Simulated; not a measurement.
**Sc3Pb under changes of volume**

One of the cells (23.703 Å³/atom); the others are scaled copies at fixed shape and fractional positions:

```xyz
4
Lattice="-2.1825 2.1825 4.9762 2.1825 -2.1825 4.9762 2.1825 2.1825 -4.9762" Properties=species:S:1:pos:R:3 pbc="T T T"
Pb    0.0000    0.0000    0.0000
Sc    0.0000    0.0000    4.9762
Sc    2.1825    0.0000    2.4881
Sc    0.0000    2.1825    2.4881
```

The cell comes from a database or a generator and needn't be the stable form of this composition.

| Quantity | Value |
| --- | --- |
| Program | unnamed code |
| Functional | PBE |
| Potentials or basis | built-in PAW |
| Cutoff | 420 eV (not typed: the program's choice for these potentials) |
| k mesh | 9 × 9 × 9 |
| Occupations | fermi-dirac, width 0.05 eV |
| Spin | no spin polarisation |

```csv
volume (Å³/atom),energy over the lowest point (meV/atom),pressure (GPa)
22.280,?,?
22.754,11.03,3.3
23.229,3.45,1.8
23.703,0.00,0.5
24.177,0.30,-0.7
24.651,3.99,-1.8
25.125,10.76,-2.8
```

Question: What does the run at 22.280 Å³/atom give?

Answer: Energy over the lowest point 23.16 meV/atom; pressure 4.9 GPa.

Worked out: A Birch-Murnaghan fit of order 3 (a polynomial in V^(-2/3)) to the other rows has its minimum at 23.90 Å³/atom with B0 = V·E''(V) = 61 GPa and B' = 3.9 at fixed shape and positions, which overstates the stiffness. It gives 23.15 meV/atom at 22.280 Å³/atom, against the run's 23.16, and -dE/dV = 4.9 GPa, against 4.9.

Energies are extrapolated to zero smearing.

Timing: 7 timed runs behind this (PBE single point; inputs of 4 atoms) took 5.9 to 8.6 s of wall time each (median 6.2 s), on 2 threads of Arm Neoverse V1. Launch command: `dft run input.yaml --threads 2 --pin off --max-ram 5120MiB --backend cpu --events-out ev --progress --plain --runs-dir out`. The hosts were shared, so the times are rough. The program was a development build.
